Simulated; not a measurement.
The elements of this relaxed crystal are hidden behind letters.

```
lattice vectors (Å)
   3.0724    0.0000    0.0000
  -1.5362    2.6608    0.0000
   0.0000    0.0000   15.1528
fractional positions
X 0.3333 0.6667 0.8444
X 0.6667 0.3333 0.3444
X 0.6667 0.3333 0.1556
X 0.3333 0.6667 0.6556
X 0.0000 0.0000 0.0000
X 0.0000 0.0000 0.5000
Z 0.6667 0.3333 0.9144
Z 0.3333 0.6667 0.4144
Z 0.6667 0.3333 0.5856
Z 0.3333 0.6667 0.0856
```

Theory: DFT PBE, scalar-relativistic, plane waves, PAW. Cutoff 420 eV, Γ-centred 12×12×4 mesh (10-atom cell), Gaussian smearing of 0.10 eV, no spin polarisation.

- Space group: P6_3/mmc (No. 194)
- Conventional cell: a = 3.072 Å, c = 15.153 Å
- Volume per atom: 12.39 Å³
- Density: 4.49 g/cm³
- Formation energy: −0.70 eV/atom
- Gap on the 12×12×4 mesh of the 10-atom cell: 0 eV (a metal)

Energies are uncorrected and count from the elements' standard states at the same level.

**Question.** X is a d-block element of period 4 and Z is a p-block element of period 2. Which elements are they?

**Answer.** X = Ti, Z = C, so the formula is Ti3C2. Density times volume gives a mean mass of 4.49 × 12.39/1.6605 = 33.5 u per atom, and this set has 33.5 u. Among the elements that the hints allow, noble gases aside, only these give it. Ti on a site of symmetry 3m has 3 C at 2.07 Å and 4 Ti at 2.86–2.95 Å; around Ti on a site of symmetry -3m lie 6 C at 2.20 Å; around C lie 3 Ti at 2.07 Å and 3 Ti at 2.20 Å.

Symmetry constrained the relaxation, so the result can be a saddle point.

Wall times with 10 atoms in the input, where recorded: PBE single point (2 runs), 1.5 to 5.3 s each; PBE cell relaxation, 54 s. They ran on one thread of AMD EPYC 9R45 (Zen 5). Launch command: `dft run input.yaml --threads 1 --pin off --max-ram 2560MiB --backend cpu --events-out ev --progress --plain --runs-dir out`. Each time covers all that its run computed. The hosts were shared with other jobs. The program was a development build.
